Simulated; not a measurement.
# HgS (Fm-3m): short molecular-dynamics run in Python

How do the atoms of HgS (Fm-3m) move over a short run? A script is to give a short molecular-dynamics run; the system is HgS (Fm-3m).

Computed with the Python package of the program. Level of theory: DFT LDA, plane waves, PAW.

### Step 1. The system

It takes space group Fm-3m (No. 225, cubic). The conventional cell has a = 5.582 Å, b = 5.582 Å, c = 5.582 Å, α = 90.00°, β = 90.00°, γ = 90.00°. Around Hg (site symmetry m-3m) lie 6 S at 2.79 Å. S (site symmetry m-3m) is surrounded by 6 Hg at 2.79 Å.

The script holds or builds the structure itself.

### Step 2. The script

The input, md_hgs.py:

```python
"""Short molecular dynamics of HgS."""

import dft as az
from ase import Atoms
from ase.neighborlist import neighbor_list
import matplotlib.pyplot as plt
import numpy as np

hgs = (
    az.Lattice.fcc(5.58153)
    .space_group(225)
    .atom("Hg", [0.0, 0.0, 0.0])
    .atom("S", [0.5, 0.0, 0.0])
    .primitive()
)

# a small cell and a short run: a test of the set-up, no statistics
calculation = (
    hgs.supercell(2, 2, 1).calculation()
    .functional(az.Functional.LDA)
    .basis(380)  # a bare number is in eV
    .accuracy("low")  # preset for grids and thresholds
    .kpoints(mesh=(2, 2, 2), center="monkhorst-pack")  # sampling of the Brillouin zone
    .occupations("Methfessel-Paxton", width=0.1)  # smearing steadies the SCF of a metal
    .mixing("broyden", preconditioner="resta")
    .scf(tolerance=1e-07, max_iterations=200)
    .md("nvt_langevin", timestep=1.0 * az.fs, steps=10, temperature=100, friction=0.01, initial_velocities="maxwell_boltzmann", seed=758)
)
steps = []


def collect(event):
    if event["event"] == "md_step":
        steps.append(event["data"])


result = calculation.session().plan().execute(on_event=collect)
data = result.report

for s in steps[::2]:
    print("%3d %7.1f fs  total %.4f eV  T %6.1f K" % (s["step"], s["time_fs"], s["lagrangian_ev"] + s["e_kin_ev"], s["temperature_k"]))

temperature = np.array([s["temperature_k"] for s in steps])
print(f"mean temperature of the second half {temperature[len(steps) // 2 :].mean():.1f} K")

symbols = [site.symbol for site in result.lattice.sites]
pairs = np.concatenate([neighbor_list("d", Atoms(symbols, positions=s["positions_ang"], cell=result.lattice.cell_ang, pbc=True), 4.5) for s in steps[len(steps) // 2 :]])
counts, edges = np.histogram(pairs, bins=np.arange(0.5, 4.51, 0.25))
for low, count in zip(edges, counts / (len(symbols) * len(steps[len(steps) // 2 :]))):
    print(f"{low:4.2f}-{low + 0.25:4.2f} A  {count:6.2f} neighbours an atom")


time = [s["time_fs"] for s in steps]
fig, ax = plt.subplots(figsize=(5, 3))
ax.plot(time, [s["lagrangian_ev"] - steps[0]["lagrangian_ev"] for s in steps], label="potential")
ax.plot(time, [s["e_kin_ev"] for s in steps], label="kinetic")
ax.set(xlabel="time (fs)", ylabel="energy (eV)")
ax.legend()
fig.tight_layout()
fig.savefig("md.png", dpi=100)
```

### Step 3. Launch

Run with:

```bash
python md_hgs.py
```

What it wrote:

```text
DeckWarning: md: disabling space-group detection — thermal motion breaks the input geometry's symmetry, so no spatial operation reduces the k-mesh or symmetrises the density; time reversal is kept, so that k and −k are solved as one point where they differ [...]
DeckWarning: basis.ecutwfc = 380 eV is below the records' recommended 420 eV, and the density's cutoff is lower with it unless basis.ecutrho_ratio is high enough to keep the records' density cutoff: compare with a run at a higher cutoff
  0     0.0 fs  total -57568.9215 eV  T   87.5 K
  2     2.0 fs  total -57568.9417 eV  T   67.9 K
  4     4.0 fs  total -57568.9380 eV  T   71.1 K
  6     6.0 fs  total -57568.9383 eV  T   70.4 K
  8     8.0 fs  total -57568.9432 eV  T   65.2 K
 10    10.0 fs  total -57568.9557 eV  T   52.4 K
mean temperature of the second half 65.7 K
0.50-0.75 A    0.00 neighbours an atom
0.75-1.00 A    0.00 neighbours an atom
1.00-1.25 A    0.00 neighbours an atom
1.25-1.50 A    0.00 neighbours an atom
1.50-1.75 A    0.00 neighbours an atom
1.75-2.00 A    0.00 neighbours an atom
2.00-2.25 A    0.00 neighbours an atom
2.25-2.50 A    0.00 neighbours an atom
2.50-2.75 A    0.00 neighbours an atom
2.75-3.00 A    6.00 neighbours an atom
3.00-3.25 A    0.00 neighbours an atom
3.25-3.50 A    0.00 neighbours an atom
3.50-3.75 A    0.00 neighbours an atom
3.75-4.00 A   12.00 neighbours an atom
4.00-4.25 A    0.00 neighbours an atom
4.25-4.50 A    0.00 neighbours an atom
```

(Warnings from the package without file and line, shortened.)

Wall time 12 s (1 thread of Intel Xeon 6975P-C (Granite Rapids), shared host); peak memory 0.52 GiB.

### Step 4. What the script built

The run starts from these 8 atoms:

```xyz
8
Lattice="0.000 5.582 5.582 5.582 0.000 5.582 2.791 2.791 0.000" Properties=species:S:1:pos:R:3 pbc="T T T"
Hg    0.000    0.000    0.000
S     2.791    2.791    2.791
Hg    2.791    0.000    2.791
S     5.582    2.791    5.582
Hg    0.000    2.791    2.791
S     2.791    5.582    5.582
Hg    2.791    2.791    5.582
S     5.582    5.582    8.372
```

Lines on the test bed's own set-up are left out of the output.

### Step 5. What the engine kept of the run

The report of the run holds:

```csv
item,value
SCF cycles in all,38
k-points solved,4
plane waves,2901
bands,63
valence electrons,104
free energy (eV),-57569.00989
Fermi level (eV),10.040
"lowest empty less highest filled level on the mesh, by band count (eV)",1.179
```

### Step 6. What the atoms did

Step by step:

```csv
time (fs),T (K),change of potential energy (meV/atom),mean square move (Å²)
0.0,88,0.0,0.0000
1.0,76,0.0,0.0000
2.0,68,0.0,0.0000
3.0,68,0.0,0.0000
4.0,71,0.1,0.0000
5.0,75,0.1,0.0001
6.0,70,0.1,0.0001
7.0,69,0.1,0.0001
8.0,65,0.2,0.0002
9.0,62,0.2,0.0002
10.0,52,0.3,0.0002
```

Positions (Å) and forces (eV/Å) at 10.0 fs:

```xyz
8
Lattice="0.000 5.582 5.582 5.582 0.000 5.582 2.791 2.791 0.000" Properties=species:S:1:pos:R:3:forces:R:3 pbc="T T T"
Hg    0.003   -0.001   -0.004   -0.028    0.032    0.012
S     2.799    2.770    2.797    0.008    0.016   -0.083
Hg    2.794   -0.001    2.797   -0.011   -0.004   -0.003
S     5.574    2.805    5.573    0.003   -0.045    0.096
Hg    0.003    2.785    2.791   -0.004    0.005   -0.027
S     2.805    5.583    5.571   -0.033    0.011   -0.029
Hg    2.778    2.803    5.584    0.049   -0.036   -0.008
S     5.566    5.589    8.361    0.016    0.021    0.042
```

### Step 7. Summary of results

```
                     quantity                              value
                  free energy  -57569.0099 eV (of the supercell)
            length of the run                    10 steps, 10 fs
mean temperature, second half                               66 K
                farthest move                             0.02 Å
```

**Reading.** The temperature swings between 52 and 88 K, with a mean of 66 K in the second half; 8 atoms fluctuate widely. A run of 10 fs is far too short for averages. Caveats:
- The cutoff lies under the one recommended for these potentials.
- The k-point mesh is coarse, and energy and stress weren't tested for convergence.
- Spin-orbit coupling, which matters for elements this heavy, is left out.
- The structure comes from a database of computed cells and needn't be a stable or known phase.
- A small cell, a coarse mesh and a very short run: it shows the set-up and gives no equilibrium averages.
